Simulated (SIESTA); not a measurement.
The system is BiClO.

```
Bi Cl O
1.0
     3.88551    0.00000    0.00000
     0.00000    3.88551    0.00000
     0.00000    0.00000    7.34890
Bi Cl O
2 2 2
Direct
  0.00000 0.50000 0.67096
  0.50000 0.00000 0.32904
  0.50000 0.00000 0.85280
  0.00000 0.50000 0.14720
  0.50000 0.50000 0.50000
  0.00000 0.00000 0.50000
```

Base run:

* Program: SIESTA 5.4.2
* Functional: LDA
* Potentials or basis: PseudoDojo 0.4 standard (LDA files)
* Basis: DZP (energy shift 0.003 Ry; two zetas on semicore shells)
* Grid cutoff: 800 Ry
* Energy shift: 0.003 Ry
* k mesh: 7 × 7 × 4
* Occupations: fermi-dirac, width 0.05 eV
* Spin: no spin polarisation

Its results: band gap on the k mesh 2.41 eV, indirect (least direct gap 2.75 eV); pressure -0.5 GPa; largest force 0.481 eV/Å.

**Question.** The run is repeated on the same cell with these changes: functional from LDA to PBEsol; potentials or basis from PseudoDojo 0.4 standard (LDA files) to PseudoDojo 0.4 standard (PBEsol files). What comes out?

**Answer.** Band gap on the k mesh 2.43 eV, indirect (least direct gap 2.80 eV); pressure 2.5 GPa; largest force 0.711 eV/Å.

Caveats: spin-orbit coupling is left out, which as a rule narrows the gap of such compounds by several tenths of an eV; the basis of atomic orbitals isn't converged, which shifts pressures, moduli and gaps.

Wall-clock times with 6 atoms in the input: LDA band structure, 2.4 min; PBEsol band structure, 2.6 min. They ran on one thread of AMD EPYC 7R43 (Zen 3). Launch command of the longer: `siesta < BiClO.fdf > BiClO.out 2>&1`. This isn't a like-for-like benchmark. The hosts were shared, so the times are rough.
